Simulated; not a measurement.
# Compressing TiZn3: a fit and a missing row

TiZn3, Pm-3m, a = 3.855 Å. The structure is a COD entry; whether it is the stable form wasn't checked. The program: PBEsol, PAW, 420 eV, Γ-centred 10×10×10 mesh on 4 atoms, Gaussian smearing 0.10 eV; no spin polarisation. Symmetry fixes shape and atoms, so the cell is only scaled; pressure is positive in compression.

| V (Å³/atom) | P (GPa) |
| --- | --- |
| 12.605 | ? |
| 13.035 | 13.42 |
| 13.465 | 8.16 |
| 13.895 | 3.72 |
| 14.324 | -0.02 |
| 14.754 | -3.18 |
| 15.184 | -5.85 |
| 15.757 | -8.77 |

Q: Take V0 = 14.324 Å³/atom, count pressures from its P0 = -0.02 GPa, fit the third-order Birch–Murnaghan form to the other rows, and predict the missing pressure.

A: With the Eulerian strain f = ½[(V0/V)^(2/3) − 1] and y = (P − P0)/[3f(1 + 2f)^(5/2)], the form is the line y = B0 + 1.5 B0 (B0′ − 4) f. Rows (f, y): 0.03244, 118.0; 0.02105, 116.8; 0.01024, 115.7; -0.00976, 113.4; -0.01906, 112.4; -0.03079, 111.0. Means f = 0.0006867, y = 114.55; Σ(Δf)² = 0.003004, ΣΔfΔy = 0.3326; the slope is their ratio. y = 114.5 + 110.7 f GPa, so B0 = 114.5 GPa and B0′ = 4 + 2 × (110.7)/(3 × 114.5) = 4.64. At V = 12.605, f = 0.04448, y = 119.42 and P = 19.70 GPa. The run gave 19.66 GPa, so the fit is 0.04 GPa too high, a small miss on the scale of the series.

Spin polarisation was left out, and a magnetic state may lie lower.

Wall time of the runs with 4 atoms in the input, where recorded: PBEsol single point (7 runs), 5.2 to 8.7 s each; PBEsol cell relaxation, 32 s. They ran on one thread of Arm Neoverse V1 or Arm Neoverse V2. The times give a sense of scale, and aren't a controlled comparison. The hosts were shared, and the program was a development build.
